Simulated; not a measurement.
Theory: DFT PBE, scalar-relativistic, plane waves, PAW. Settings: cutoff 420 eV, Γ-centred meshes spaced at most about 0.3 Å⁻¹, and about 0.25 Å⁻¹ or finer for metals (2π included), Gaussian smearing. No spin polarisation in the final relaxations.

All energies are static (0 K, no zero-point motion). Lower structures may exist.

**Question.** Which of these relaxed structures of PtSeS is the lowest in energy?
A.

```xyz
6
Lattice="2.8606 -3.5863 0.0000 2.8606 3.5863 0.0000 0.0000 0.0000 7.6596" Properties=species:S:1:pos:R:3 pbc="T T T"
Pt    1.4303    1.7932    6.5613
Pt    1.4303   -1.7932    6.5613
Se    1.3570    0.0000    0.5860
Se    4.3642    0.0000    0.5860
S     1.0898    0.0000    5.0378
S     4.6314    0.0000    5.0378
```

B.

```xyz
3
Lattice="3.7996 0.0000 0.0000 0.0000 3.7996 0.0000 0.0000 0.0000 4.4984" Properties=species:S:1:pos:R:3 pbc="T T T"
Pt    0.0000    0.0000    0.0000
Se    1.8998    1.8998    0.0000
S     0.0000    0.0000    2.2492
```

C.

```xyz
6
Lattice="4.1347 0.0000 0.0000 -2.0674 3.5808 0.0000 0.0000 0.0000 7.4475" Properties=species:S:1:pos:R:3 pbc="T T T"
Pt    0.0000    2.3872    5.5857
Pt    2.0674    1.1936    1.8619
Se    0.0000    0.0000    0.0000
Se    0.0000    0.0000    3.7238
S     0.0000    2.3872    1.8619
S     2.0674    1.1936    5.5857
```

D.

```xyz
3
Lattice="3.6644 0.0000 0.0000 -1.8322 3.1735 0.0000 0.0000 0.0000 6.2917" Properties=species:S:1:pos:R:3 pbc="T T T"
Pt    0.0000    2.1156    0.0435
Se    0.0000    0.0000    5.0014
S     1.8322    1.0578    1.2469
```

**Answer.** D. It has space group P3m1 (No. 156); the next, A, with space group Cmm2 (No. 35), lies 119 meV/atom higher. Counting S or Se atoms around Pt (for each partner element, those within 1.25 times its shortest distance or 1.15 times the sum of covalent radii, where it is the nearest in units of that sum or under 1.3), the lowest has Pt 6 and the next has Pt 4. The next holds S–S pairs (shortest 2.18 Å); in the lowest the shortest S–S distance is 3.66 Å.

Weakly bound directions are ill-defined at this level, which has no dispersion term (P3m1, Cmm2), and this can change margins and order among such cells. Spin–orbit coupling, which can matter for Pt, is left out. The P3m1 cell at 24.4 Å³/atom was relaxed from a Materials Project cell. Cells relaxed within their symmetry can be saddle points. Some types were kept out of the candidates beforehand, so the set may lack a known form.

Time and hardware: 4 of the runs behind this (PBE cell relaxation; inputs of 3 to 6 atoms) took 18 s to 6.6 min of wall time each, on one thread of Intel Xeon 6975P-C (Granite Rapids). Launch command: `dft run input.yaml --threads 1 --pin off --max-ram 2560MiB --backend cpu --events-out ev --progress --plain --runs-dir out`. The hosts were shared, and the program was a development build.
